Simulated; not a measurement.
Runs of the program on TiPd. Symmetry: P2_1/m, No. 11, monoclinic system. The conventional cell has a = 2.781 Å, b = 4.558 Å, c = 4.891 Å, α = 90.00°, β = 93.03°, γ = 90.00°. Pd (site symmetry m) has 8 Ti at 2.70 to 3.03 Å and 4 Pd at 2.78 to 2.91 Å as nearest neighbours. Ti (site symmetry m) is surrounded by 8 Pd at 2.70 to 3.03 Å and 4 Ti at 2.78 to 3.02 Å. The cell comes from a database or a generator and needn't be the stable form of this composition.

| task | level | cutoff (eV) | basis error allowed | pressure (GPa) | largest force (eV/Å) |
| --- | --- | --- | --- | --- | --- |
| band structure | r2SCAN | 245 | 0.002 eV/atom | -0.4 | 0.04 |
| band structure | LDA | 245 | 0.002 eV/atom | -9.0 | (a) |
| band structure | PBEsol | 245 | 0.002 eV/atom | -4.0 | 0.01 |
| single point | PBEsol | 265 | 0.001 eV/atom | -4.0 | 0.01 |

Alike in all rows: potentials or basis all-electron LAPW, scalar-relativistic; no spin polarisation; cell as given; k mesh 10 × 6 × 6; smearing fermi-dirac 0.05 eV.

Estimate the missing entries.

(a) 0.05.

Not every run made on this cell is shown here.

Wall-clock times with 4 atoms in the input: LDA band structure, 55 s; PBEsol band structure, 57 s; r2SCAN band structure, 61 s; PBEsol single point, 64 s. They ran on 2 threads of Arm Neoverse V2. The times give a sense of scale, and aren't a controlled comparison. The hosts were shared with other jobs. The program was a development build.
